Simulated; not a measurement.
LaSF

Computed with an electronic-structure code (plane waves, PAW, 420 eV cutoff): PBEsol, scalar-relativistic, no spin polarisation, 8×8×4 k-mesh. The datasets are the program's generated set soft_2.

```xyz
6
Lattice="4.0041 0.0000 0.0000 0.0000 4.0041 0.0000 0.0000 0.0000 6.9017" Properties=species:S:1:pos:R:3 pbc="T T T"
La    2.0020    0.0000    1.5896
La    0.0000    2.0020    5.3121
S     2.0020    0.0000    4.4863
S     0.0000    2.0020    2.4154
F     0.0000    0.0000    0.0000
F     2.0020    2.0020    0.0000
```

The chain of runs began from a cell as deposited in COD, expanded in volume.

Problem. What is the high-frequency dielectric tensor ε∞ (density-functional perturbation theory, local fields included)?

Solution. 
```
6.25 0.00 0.00
0.00 6.25 0.00
0.00 0.00 5.01
```

Problem. What is the static dielectric tensor, the lattice's part included?

Solution. 
```
18.07  0.00  0.00
 0.00 18.07  0.00
 0.00  0.00 16.34
```

Problem. Give the Born effective charges (a third of the trace, site by site).

Solution. La 4.21; S -2.43; F -1.79 e.

Problem. List the optical modes at the zone centre without the LO–TO term, with degeneracy and infrared intensity.

Solution. 
| ω (cm⁻¹) | degeneracy | IR intensity ((D/Å)²/u) |
| --- | --- | --- |
| 90 | 2 | 0.00 |
| 165 | 1 | 0.00 |
| 190 | 1 | 19.99 |
| 192 | 2 | 45.22 |
| 204 | 2 | 0.11 |
| 215 | 2 | 0.00 |
| 241 | 1 | 0.00 |
| 251 | 1 | 0.00 |
| 278 | 2 | 0.00 |
| 334 | 1 | 3.78 |

Problem. Where do the optical modes lie for q → 0 along (0.00, 0.00, 1.00), with the long-range field?

Solution. 90 (×2), 165, 192 (×2), 204 (×2), 215 (×2), 241, 251, 278 (×2), 292, 392 cm⁻¹.

Problem. Where do the optical modes lie for q → 0 along (0.00, 1.00, 0.00), with the long-range field?

Solution. 90 (×2), 165, 190, 192, 204, 204, 215 (×2), 241, 251, 278 (×2), 327, 334 cm⁻¹.

The principal values of ε∞, 5.01, 6.25, give refractive indices of 2.24, 2.50 below the gap, so the crystal is birefringent.

The mean Born charge of La is 4.21 against a formal +3. It exceeds the formal charge because moving the ion changes its mixing with the anions' p states, and electrons flow along the bond.

Semilocal functionals make the gap too small and so ε∞ somewhat too large. No spin–orbit coupling, a notable omission for heavy elements.

The lattice supplies the larger part of the static dielectric response in both directions, chiefly through the strong polar modes at 190 and 192 cm⁻¹. These combine low frequency with large dynamical charges, and the long-range field accordingly lifts the in-plane mode to 327 cm⁻¹. The static anisotropy is mostly electronic: a field in the plane polarises the soft sulfide sheets directly, whereas one along the axis must also cross the less polarisable fluoride layers.

Relative to its formal charge, fluoride is enhanced far more than sulfide, the reverse of what static covalency would suggest. Mixing of F 2p with empty La 5d states probably contributes, but so may the polarisation that a moving fluoride ion induces in the sulfide around it. The value of -1.79 e is therefore no measure of a strongly covalent La–F bond. The real zone-centre frequencies indicate stability against optical distortions that keep this cell, but leave cell-multiplying instabilities untested.

Run time: the PBEsol phonon run behind this took 1.9 min on 4 threads of Arm Neoverse V1, with a peak memory of 1.7 GiB. The command was `dft run input.yaml --threads 4 --pin off --max-ram 8192MiB --backend cpu --events-out ev --progress --plain --runs-dir out`. The host was shared, and the program was a development build.
